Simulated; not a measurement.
Working through a formation energy from the elements of BaInGe and its elements

With the DFT code, driven from Python.

The script reads `bainge_bainge.vasp`:
```text
BaInGe
1.0
   4.71261225    0.00000000    0.00000000
  -2.35630613    4.08124193    0.00000000
   0.00000000    0.00000000    5.09437000
Ba In Ge
1 1 1
Direct
   0.00000000    0.00000000    0.00674400
   0.33333333    0.66666667    0.53556000
   0.66666667    0.33333333    0.45769700
```

`bainge_ba.vasp`
```text
Ba
1.0
  -2.50650000    2.50650000    2.50650000
   2.50650000   -2.50650000    2.50650000
   2.50650000    2.50650000   -2.50650000
Ba
1
Direct
   0.00000000    0.00000000    0.00000000
```

Input file `bainge_in_cell.xyz`:
```text
1
Lattice="-1.62547 1.62547 2.4737 1.62547 -1.62547 2.4737 1.62547 1.62547 -2.4737" Properties=species:S:1:pos:R:3 pbc="T T T"
In    0.00000000    0.00000000    0.00000000
```

`bainge_ge.cif`
```cif
data_Ge
_cell_length_a 4.000683
_cell_length_b 4.000683
_cell_length_c 4.000683
_cell_angle_alpha 60.00000
_cell_angle_beta 60.00000
_cell_angle_gamma 60.00000
_symmetry_space_group_name_H-M 'P 1'
_symmetry_Int_Tables_number 1
loop_
_symmetry_equiv_pos_as_xyz
'x, y, z'
loop_
_atom_site_label
_atom_site_type_symbol
_atom_site_fract_x
_atom_site_fract_y
_atom_site_fract_z
Ge1 Ge    0.000000    0.000000    0.000000
Ge2 Ge    0.250000    0.250000    0.250000
```

Typed at the interpreter:
```pycon
>>> from collections import Counter
>>> import warnings
>>> import dft as az
>>> from ase.io import read
>>> import numpy as np
>>> def compute(name, crystal):
...     calc = (
...         crystal.calculation()
...         .functional("PBEsol")
...         .scf(tolerance=1e-07)
...         .basis(520)
...         .kpoints(spacing=0.3)
...         .occupations("fermi_dirac", width=0.05)
...         .stress()
...     )
...     calc = calc.relax(force_tolerance=0.03, cell=True)
...     return calc.run()
...
>>> def counts(outcome):
...     return Counter(site.symbol for site in outcome.lattice.sites)
...
>>> def formation_energy(outcome, mu):
...     n = counts(outcome)
...     return (outcome.report["energy_sigma0_ev"] - sum(k * mu[element] for element, k in n.items())) / sum(n.values())
...
>>> def volume_per_atom(outcome):
...     return abs(np.linalg.det(outcome.lattice.cell_ang)) / len(outcome.lattice.sites)
...
>>> warnings.simplefilter("ignore", az.DeckWarning)
>>> phases = {}
>>> atoms = read("bainge_bainge.vasp", format="vasp")
>>> bainge = az.Crystal.from_ase(atoms)
>>> phases["BaInGe"] = bainge
>>> atoms = read("bainge_ba.vasp", format="vasp")
>>> ba = az.Crystal.from_ase(atoms)
>>> phases["Ba"] = ba
>>> in_cell = az.Crystal.from_extxyz("bainge_in_cell.xyz")
>>> phases["In"] = in_cell
>>> atoms = read("bainge_ge.cif")
>>> ge = az.Crystal.from_ase(atoms)
>>> phases["Ge"] = ge
>>> done = {}
>>> for name, crystal in phases.items():
...     done[name] = compute(name, crystal)
...     print(f"{name}: {done[name].report['energy_sigma0_ev']:.4f} eV, {len(done[name].lattice.sites)} atoms")
...
BaInGe: -15643.0625 eV, 3 atoms
Ba: -5862.5970 eV, 1 atoms
In: -5525.4262 eV, 1 atoms
Ge: -8506.9736 eV, 2 atoms
>>> references = {"Ba": "Ba", "In": "In", "Ge": "Ge"}
>>> mu = {element: done[name].report["energy_sigma0_ev"] / len(done[name].lattice.sites) for element, name in references.items()}
>>> target = done["BaInGe"]
>>> heat = formation_energy(target, mu)
>>> for element, value in mu.items():
...     print(f"mu({element}) = {value:.4f} eV from {references[element]}, {volume_per_atom(done[references[element]]):.2f} A^3/atom")
...
mu(Ba) = -5862.5970 eV from Ba, 58.57 A^3/atom
mu(In) = -5525.4262 eV from In, 25.54 A^3/atom
mu(Ge) = -4253.4868 eV from Ge, 22.87 A^3/atom
>>> print(f"formation energy of BaInGe: {heat:.4f} eV/atom = {96.4853 * heat:.1f} kJ/mol of atoms")
formation energy of BaInGe: -0.5175 eV/atom = -49.9 kJ/mol of atoms
```

The formation energy is -0.517 eV an atom (-49.9 kJ per mole of atoms), so BaInGe lies below the reference phases.

Total energies depend on the potentials; only differences at equal settings carry meaning. For the metals among these phases the mesh is modest: differences between phases can be off by up to 40 meV an atom. The program warned that this SCF threshold is loose for forces or stresses. The cells come from databases of deposited and of computed structures, and not all need be stable phases. The compound is the structure given, not necessarily its lowest; energies are at zero temperature, with no correction for gases. A semilocal functional's error on such energies is often 0.05 to 0.1 eV an atom, and 0.1 to 0.3 eV against gases such as O2 or F2. The script silences the warnings on its input, which a real study should read. Run time: 42 s on 1 thread of Intel(R) Xeon(R) Platinum 8488C (Sapphire Rapids) (shared host), peak memory 0.56 GiB.
